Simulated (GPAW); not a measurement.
# FePbO3 (Pm-3m) in GPAW: a series of runs

One crystal, FePbO3, is run at these levels: PBEsol; tasks: single point.

Everything below comes from runs of GPAW 26.7.0. Logs are shortened: lines on timing, memory, paths and dates and some standing lists are left out, and cuts for length are marked. The log counts tension as positive stress, the text compression.

**1. The crystal as given**

The structure is cubic, space group Pm-3m (No. 221). Conventional cell: a = 3.948 Å, b = 3.948 Å, c = 3.948 Å, α = 90.00°, β = 90.00°, γ = 90.00°. Pb (site symmetry m-3m) is surrounded by 12 O at 2.79 Å. Around Fe (site symmetry m-3m) lie 6 O at 1.97 Å. O (site symmetry 4/mmm) is surrounded by 2 Fe at 1.97 Å. Around O (site symmetry 4/mmm) lie 2 Fe at 1.97 Å.

Measurements of this composition are mostly on another form, of space group No. 63.

**2. Single point, PBEsol**

run.py

```python
from ase import Atoms
from ase.dft.bandgap import bandgap
from ase.io import write
from ase.units import GPa
from gpaw import GPAW, PW, setup_paths

setup_paths.insert(0, '.')

atoms = Atoms(['Pb', 'Pb', 'Fe', 'Fe', 'O', 'O', 'O', 'O', 'O', 'O'],
              cell=[[7.895088, 0.0, 0.0],
                    [0.0, 3.947544, 0.0],
                    [0.0, 0.0, 3.947544]],
              scaled_positions=[[0.0, 0.0, 0.0],
                                [0.5, 0.0, 0.0],
                                [0.25, 0.5, 0.5],
                                [0.75, 0.5, 0.5],
                                [0.0, 0.5, 0.5],
                                [0.5, 0.5, 0.5],
                                [0.25, 0.0, 0.5],
                                [0.75, 0.0, 0.5],
                                [0.25, 0.5, 0.0],
                                [0.75, 0.5, 0.0]],
              pbc=True)

calc = GPAW(mode=PW(800),
            xc='PBEsol',
            kpts={'size': (3, 6, 6), 'gamma': True},
            occupations={'name': 'fermi-dirac', 'width': 0.05},
            nbands=67,
            convergence={'density': 1e-05, 'energy': 1e-05},
            maxiter=150,
            txt='gpaw.txt')
atoms.calc = calc
energy = atoms.get_potential_energy()
forces = atoms.get_forces()
stress = atoms.get_stress()
calc.write('gs.gpw')
write('result.traj', atoms)
print(f'Energy: {energy:.6f} eV')
print('Forces (eV/A):')
print(forces.round(4))
print('Stress (GPa):', (stress / GPa).round(3))
print('Fermi level:', round(calc.get_fermi_level(), 4), 'eV')
print(f'Gap: {bandgap(calc)[0]:.4f} eV, direct: {bandgap(calc, direct=True)[0]:.4f} eV')
```

Potentials or basis: PAW data sets generated in the run's folder for this functional, pw.

Run with:

```console
$ gpaw-setup -f PBEsol Fe O Pb
$ OMP_NUM_THREADS=1 python run.py
```

gpaw.txt:

```text
__  _  _
 | _ |_)|_||  |
 |__||  | ||/\| - 26.7.0

Input parameters:
  mode=PW(ecut=800.0),
  convergence={'density': 1e-05, 'energy': 1e-05},
  kpts=MonkhorstPack(size=(3, 6, 6), gamma=True),
  maxiter=150,
  nbands=67,
  occupations=Occupations(name='fermi-dirac', width=0.05),
  xc=XC(name='PBEsol')

Diagonalizing LCAO Hamiltonian
Converting LCAO to pw mode
   .------------------.
  /|                  |
 * |                  |
 | |                  |
 |O|   Fe  O    Fe    |
 | .--O--------O------.
 |/    O        O    /
 Pb-------Pb--------*

Atoms  # Å, Bohr magnetons
|   | symbol |        x |        y |        z |    initial magnetic moments |
|---|--------|----------|----------|----------|-----------------------------|
| 0 |     Pb | 0.000000 | 0.000000 | 0.000000 | ( 0.0000,  0.0000,  0.0000) |
| 1 |     Pb | 3.947544 | 0.000000 | 0.000000 | ( 0.0000,  0.0000,  0.0000) |
| 2 |     Fe | 1.973772 | 1.973772 | 1.973772 | ( 0.0000,  0.0000,  0.0000) |
| 3 |     Fe | 5.921316 | 1.973772 | 1.973772 | ( 0.0000,  0.0000,  0.0000) |
| 4 |      O | 0.000000 | 1.973772 | 1.973772 | ( 0.0000,  0.0000,  0.0000) |
| 5 |      O | 3.947544 | 1.973772 | 1.973772 | ( 0.0000,  0.0000,  0.0000) |
| 6 |      O | 1.973772 | 0.000000 | 1.973772 | ( 0.0000,  0.0000,  0.0000) |
| 7 |      O | 5.921316 | 0.000000 | 1.973772 | ( 0.0000,  0.0000,  0.0000) |
| 8 |      O | 1.973772 | 1.973772 | 0.000000 | ( 0.0000,  0.0000,  0.0000) |
| 9 |      O | 5.921316 | 1.973772 | 0.000000 | ( 0.0000,  0.0000,  0.0000) |

Unit cell  # Å
| periodic |        x |        y |        z |  lengths |    angles |
|----------|----------|----------|----------|----------|-----------|
|      yes | 7.895088 | 0.000000 | 0.000000 | 7.895088 | 90.000000 |
|      yes | 0.000000 | 3.947544 | 0.000000 | 3.947544 | 90.000000 |
|      yes | 0.000000 | 0.000000 | 3.947544 | 3.947544 | 90.000000 |

Number of symmetries: 16
Symmetry operations  # r_c * U_cc + t_c -> r_c
|    | kind |            matrix            |
|----|------|------------------------------|
|  0 |  E   |  1, 0, 0,  0, 1, 0,  0, 0, 1 |
|  1 |  σ   |  1, 0, 0,  0, 1, 0,  0, 0,-1 |
|  2 |  σ   |  1, 0, 0,  0, 0, 1,  0, 1, 0 |
|  3 |  C4  |  1, 0, 0,  0, 0, 1,  0,-1, 0 |
|  4 |  C4  |  1, 0, 0,  0, 0,-1,  0, 1, 0 |
|  5 |  σ   |  1, 0, 0,  0, 0,-1,  0,-1, 0 |
|  6 |  σ   |  1, 0, 0,  0,-1, 0,  0, 0, 1 |
|  7 |  C2  |  1, 0, 0,  0,-1, 0,  0, 0,-1 |
|  8 |  σ   | -1, 0, 0,  0, 1, 0,  0, 0, 1 |
|  9 |  C2  | -1, 0, 0,  0, 1, 0,  0, 0,-1 |
| 10 |  C2  | -1, 0, 0,  0, 0, 1,  0, 1, 0 |
| 11 |  S4  | -1, 0, 0,  0, 0, 1,  0,-1, 0 |
| 12 |  S4  | -1, 0, 0,  0, 0,-1,  0, 1, 0 |
| 13 |  C2  | -1, 0, 0,  0, 0,-1,  0,-1, 0 |
| 14 |  C2  | -1, 0, 0,  0,-1, 0,  0, 0, 1 |
| 15 |  i   | -1, 0, 0,  0,-1, 0,  0, 0,-1 |

BZ-sampling:
  Number of BZ points: 108
  Number of IBZ points: 20

  Monkhorst-Pack size: [3, 6, 6]
  Monkhorst-Pack shift: [0.0, 0.08333333333333333, 0.08333333333333333]

K-points  # in reciprocal-cell coordinates
|     |                                coordinates |     weight |
|-----|--------------------------------------------|------------|
|   0 | (  0.00000000,   0.00000000,   0.00000000) | 0.00925926 |
|   1 | (  0.00000000,   0.16666667,   0.00000000) | 0.03703704 |
|   2 | (  0.00000000,   0.16666667,   0.16666667) | 0.03703704 |
|   3 | (  0.00000000,   0.33333333,   0.00000000) | 0.03703704 |
|   4 | (  0.00000000,   0.33333333,   0.16666667) | 0.07407407 |
|   5 | (  0.00000000,   0.33333333,   0.33333333) | 0.03703704 |
|   6 | (  0.00000000,   0.50000000,   0.00000000) | 0.01851852 |
|   7 | (  0.00000000,   0.50000000,   0.16666667) | 0.03703704 |
|   8 | (  0.00000000,   0.50000000,   0.33333333) | 0.03703704 |
|   9 | (  0.00000000,   0.50000000,   0.50000000) | 0.00925926 |
| ... |                                            |            |
|  19 | (  0.33333333,   0.50000000,   0.50000000) | 0.01851852 |

Plane wave coefficients: 6352
Cutoff: 800.0 eV

Spin-components: 1 (collinear spins)
Bands:           67
Projectors:      54
Spin-degeneracy: 2
Datatype:        complex128

Parallelization:
  kpt:    1
  domain: 1
  band:   1

Density:
  Valence electrons: 80.0
  Components: 1
  Grid points: [54 27 27]
  Charge: 0.0  # |e|

Potential:
  Grid points: [54 27 27]

species:
  Pb:
    name:    Lead
    Z:       82.0
    valence: 14
    core:    68
    charge:  0.0  # [|e|]
    compensation charges:
      type: gauss
      rc: 0.38  # [Å]
      lmax: 2
    cutoffs:
      filter: 2.36  # [Å]
      core: 2.43  # [Å]
    projectors
    | kind |    occ | energy [eV] | rcut [Å] |
    |------|--------|-------------|----------|
    |   6s |  2.000 |     -12.024 |    1.259 |
    |   6p |  2.000 |      -3.525 |    1.275 |
    |   5d | 10.000 |     -21.194 |    1.217 |
    |    s |        |      15.187 |    1.259 |
    |    p |        |      23.686 |    1.275 |
    |    d |        |       6.017 |    1.217 |

    Using partial waves for Pb as LCAO basis

  Fe:
    name:    Iron
    Z:       26.0
    valence: 8
    core:    18
    charge:  0.0  # [|e|]
    compensation charges:
      type: gauss
      rc: 0.33  # [Å]
      lmax: 2
    cutoffs:
      filter: 2.06  # [Å]
      core: 2.67  # [Å]
    projectors
    | kind |    occ | energy [eV] | rcut [Å] |
    |------|--------|-------------|----------|
    |   4s |  2.000 |      -5.310 |    1.164 |
    |   4p |  0.000 |      -1.300 |    1.058 |
    |   3d |  6.000 |      -7.529 |    1.058 |
    |    s |        |      21.902 |    1.164 |
    |    p |        |      25.911 |    1.058 |
    |    d |        |      19.682 |    1.058 |

    Using partial waves for Fe as LCAO basis

  O:
    name:    Oxygen
    Z:       8.0
    valence: 6
    core:    2
    charge:  0.0  # [|e|]
    compensation charges:
      type: gauss
      rc: 0.21  # [Å]
      lmax: 2
    cutoffs:
      filter: 1.17  # [Å]
      core: 0.83  # [Å]
    projectors
    | kind |    occ | energy [eV] | rcut [Å] |
    |------|--------|-------------|----------|
    |   2s |  2.000 |     -23.808 |    0.688 |
    |   2p |  4.000 |      -8.972 |    0.598 |
    |    s |        |       3.404 |    0.688 |
    |    p |        |      18.239 |    0.598 |
    |    d |        |       0.000 |    0.619 |

    Using partial waves for O as LCAO basis

Reference energy: -1215624.089340  # eV

eigensolver:
  PPCG
  Converge bands: occupied
  niter=2

density mixing:
  MSR1-Mixer
  Pratt-step length: 0.05
  Maximum mixing coefficient: 0.75
  Old densities: 10
  SVD Regularization: 0.005
  Good broyden scale: 1.0
  Trust region scale: 1.0
  Backstep threshold: 4.0
  History deletion threshold: 6.0
  Fourier metric: weight=20.0, sigma=0.015

occupation numbers:
  Fermi-Dirac:
    width: 0.0500  # eV

poisson solver:
  ecut: 6400.0  # eV

xc functional:
  name: PBEsol with 2 nearest neighbor stencil

convergence criteria:
- Maximum integral of absolute [dens]ity change: 1e-05 electrons / valence electron
- Maximum [total energy] change in last 3 cyles: 1e-05 eV / valence electron
- Maximum integral of absolute [eigenst]ate change: 4e-08 eV^2 / valence electron
maximum number of iterations: 150

SCF iterations
|iter     | |      energy | eigst |  dens |
|---------|-|-------------|-------|-------|
|iter:   1| |  -77.115979 | +0.28 |       |
|iter:   2| |  -73.713380 | -0.96 | -0.90 |
|iter:   3| |  -70.557577 | -1.07 | -1.02 |
|iter:   4| |  -70.349829 | -1.59 | -1.33 |
|iter:   5| |  -69.722465 | -2.09 | -1.32 |
|iter:   6| |  -69.667850 | -2.69 | -1.66 |
|iter:   7| |  -69.662710 | -3.75 | -2.11 |
|iter:   8| |  -69.666073 | -3.89 | -2.67 |
|iter:   9| |  -69.662566 | -4.11 | -2.81 |
|iter:  10| |  -69.662571 | -5.71 | -3.47 |
|iter:  11| |  -69.662577c| -6.74 | -4.07 |
|iter:  12| |  -69.662577c| -7.13 | -4.25 |
|iter:  13| |  -69.662580c| -7.77c| -4.44 |
|iter:  14| |  -69.662580c| -8.27c| -5.20c|

Converged in 14 steps
Energy contributions relative to reference atoms: (reference = -1215624.089340)

Energy contributions:
  Kinetic:          18.081476
  Coulomb:         -30.096591
  Zero:              1.414301
  External:          0.000000
  Xc:              -58.995757
  Entropy:          -0.132015
  Spinorbit:         0.000000
  ----------------------------
  Free energy:     -69.728587
  Extrapolated:    -69.662580

dipole moment: (-55.493280, -55.493250, -55.493250)  # |e|*Ang

Fermi level: 6.576
Eigenvalues  # (at kpt = [0.000, 0.000, 0.000])
| band index |      eig [eV] | occ [0-2] |
|------------|---------------|-----------|
|          0 |       -11.953 |     2.000 |
|        ... |               |           |
|         35 |         5.231 |     2.000 |
|         36 |         5.231 |     2.000 |
|         37 |         5.231 |     2.000 |
|         38 |         5.231 |     2.000 |
|         39 |         6.151 |     2.000 |
|         40 |         6.203 |     1.999 |
[... 8 lines left out ...]
|         49 |        13.701 |     0.000 |
|         50 |        13.701 |     0.000 |
|        ... |               |           |
|         66 |        24.415 |     0.000 |

No gap
No difference between direct/indirect transitions

Forces  # eV/Ang
|        x |        y |       z |
|----------|----------|---------|
|  0.00000 | -0.00000 | 0.00000 |  # Pb   0
|  0.00000 |  0.00000 | 0.00000 |  # Pb   1
|  0.00004 |  0.00000 | 0.00000 |  # Fe   2
| -0.00004 |  0.00000 | 0.00000 |  # Fe   3
| -0.00000 |  0.00000 | 0.00000 |  # O    4
|  0.00000 |  0.00000 | 0.00000 |  # O    5
|  0.00005 |  0.00000 | 0.00000 |  # O    6
| -0.00005 |  0.00000 | 0.00000 |  # O    7
|  0.00005 |  0.00000 | 0.00000 |  # O    8
| -0.00005 |  0.00000 | 0.00000 |  # O    9

Stress tensor  # eV/Ang^3
|        x |        y |        z |
|----------|----------|----------|
| 0.121245 | 0.000000 | 0.000000 |
| 0.000000 | 0.121245 | 0.000000 |
| 0.000000 | 0.000000 | 0.121245 |

# Writing to gs.gpw (mode='')
```

Run time: 4.4 min. Hardware: 1 thread of Arm Neoverse V1, shared host; peak memory 0.4 GiB.

Results:

| Property | Result |
| --- | --- |
| Free energy | -69.7286 eV |
| Pressure | -19.4 GPa |
| Band gap on the k mesh | none (metal or under the smearing width) |

Caveat: the run has no spin polarisation; semilocal functionals often make such compounds metallic where correlation or magnetic order opens a gap, which also shifts bond lengths.

**3. Single point, PBEsol, collinear spin, ferromagnetic start**

Edit run.py of step 2 so:

```diff
@@ -23,2 +23,3 @@
               pbc=True)
+atoms.set_initial_magnetic_moments([0.0, 0.0, 3.0, 3.0, 0.0, 0.0, 0.0, 0.0, 0.0, 0.0])
 
@@ -42,2 +43,3 @@
 print('Stress (GPa):', (stress / GPa).round(3))
+print('Moments:', calc.get_magnetic_moments().round(3))
 print('Fermi level:', round(calc.get_fermi_level(), 4), 'eV')
```

Potentials or basis: PAW data sets generated in the run's folder for this functional, pw.

Run with:

```console
$ gpaw-setup -f PBEsol Fe O Pb
$ OMP_NUM_THREADS=1 python run.py
```

Run time: 9.6 min. Hardware: 1 thread of Arm Neoverse V1, shared host; peak memory 0.56 GiB.

It converged, with:

| Quantity | Value |
| --- | --- |
| Free energy | -71.5683 eV |
| Pressure | -11.8 GPa |
| Band gap on the k mesh | none (metal or under the smearing width) |
| Net moment | 7.68 μB per cell |
| Site moments | Pb +0.03; Fe +3.07; O +0.14 μB |

Levels at points of the mesh, in eV from the Fermi level:
Spin up:
| k point | band 40 | band 41 | band 42 | band 43 | band 44 | band 45 | band 46 | band 47 | band 48 | band 49 |
| --- | --- | --- | --- | --- | --- | --- | --- | --- | --- | --- |
| (0.00, 0.00, 0.00) | -1.53 | -1.41 | -1.41 | -1.29 | -1.29 | -0.35 | 0.05 | 2.77 | 6.15 | 6.15 |
| (0.00, 0.50, 0.00) | -1.00 | -1.00 | -0.71 | -0.35 | -0.21 | 0.05 | 2.21 | 2.77 | 4.84 | 4.84 |
| (0.00, 0.50, 0.50) | -0.76 | -0.76 | -0.71 | -0.21 | 2.21 | 2.22 | 2.22 | 4.84 | 4.84 | 4.92 |
Spin down:
```tsv
k point	band 33	band 34	band 35	band 36	band 37	band 38	band 39	band 40
(0.00, 0.00, 0.00)	-1.26	-1.05	-1.05	-0.33	-0.33	-0.33	-0.33	0.03
(0.00, 0.50, 0.00)	-1.05	-1.05	-0.33	-0.25	0.03	0.57	1.03	1.03
(0.00, 0.50, 0.50)	-0.29	-0.29	-0.29	-0.25	1.01	1.01	1.01	1.11
```

Caveat: semilocal functionals often make such compounds metallic where correlation or magnetic order opens a gap, which also shifts bond lengths; only a ferromagnetic start was run, and an antiferromagnetic order may lie lower in energy. Spin-orbit coupling is left out, which matters for the levels of Pb.
